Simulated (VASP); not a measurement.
## TaSe2: band structure with BLYP

Crystal: TaSe2.

```
Ta Se
1.0
     3.50985    0.00000    0.00000
    -1.75492    3.03962    0.00000
     0.00000    0.00000    6.59960
Ta Se
1 2
Direct
  0.00000 0.00000 0.00000
  0.33333 0.66667 0.24661
  0.66667 0.33333 0.75339
```

The cell is a database's computed one.

```json
{"Program": "VASP 6.6.1", "Task": "band structure", "Functional": "BLYP", "Potentials or basis": "VASP PAW PBE potentials, release 64 (Ta_pv, Se)", "Cutoff": "520 eV", "k mesh": "9 × 9 × 4", "Occupations": "fermi-dirac, width 0.05 eV", "Spin": "no spin polarisation", "Further INCAR settings": "ALGO = Normal; EDIFF = 1e-06"}
```

```json
{"Pressure": "6.7 GPa", "Largest force": "0.639 eV/Å", "Band gap along the path": "none (metal or under the smearing width)"}
```

Forces in eV/Å, atoms in the order of the input:
```
Ta   0.000  0.000  0.000
Se   0.000  0.000  0.639
Se   0.000  0.000 -0.639
```

Stress tensor (GPa, compression positive):
```
6.85 0.00 0.00
0.00 6.85 0.00
0.00 0.00 6.52
```

Levels at the corners of the path, in eV from the Fermi level:
```tsv
point	band 9	band 10	band 11	band 12	band 13	band 14
Γ	-1.32	-0.16	-0.16	-0.03	0.12	0.12
M	-3.32	-2.98	-1.64	-0.83	1.98	2.50
M	-3.32	-2.98	-1.64	-0.83	1.98	2.50
K	-3.36	-3.36	-3.03	1.22	1.72	1.72
K	-3.36	-3.36	-3.03	1.22	1.72	1.72
Γ	-1.32	-0.16	-0.16	-0.03	0.12	0.12
Γ	-1.32	-0.16	-0.16	-0.03	0.12	0.12
A	-3.16	-0.25	-0.25	0.11	0.11	0.71
A	-3.16	-0.25	-0.25	0.11	0.11	0.71
L	-3.40	-2.12	-1.46	-1.11	1.98	2.49
L	-3.40	-2.12	-1.46	-1.11	1.98	2.49
H	-3.40	-3.22	-3.22	1.23	1.23	1.23
H	-3.40	-3.22	-3.22	1.23	1.23	1.23
A	-3.16	-0.25	-0.25	0.11	0.11	0.71
L	-3.40	-2.12	-1.46	-1.11	1.98	2.49
M	-3.32	-2.98	-1.64	-0.83	1.98	2.50
K	-3.36	-3.36	-3.03	1.22	1.72	1.72
H	-3.40	-3.22	-3.22	1.23	1.23	1.23
```

It took 2.4 min on 1 thread of Intel(R) Xeon(R) Platinum 8259CL CPU @ 2.50GHz (Skylake/Cascade Lake), with other jobs on the host, peak memory 0.23 GiB.

Caveat: the PAW data sets were made with another functional, which shifts forces and pressure a little; spin-orbit coupling is left out, which moves the levels of the heavy elements; this functional lacks dispersion, which binds the layers, so the pressure and a relaxed spacing across them are unreliable.
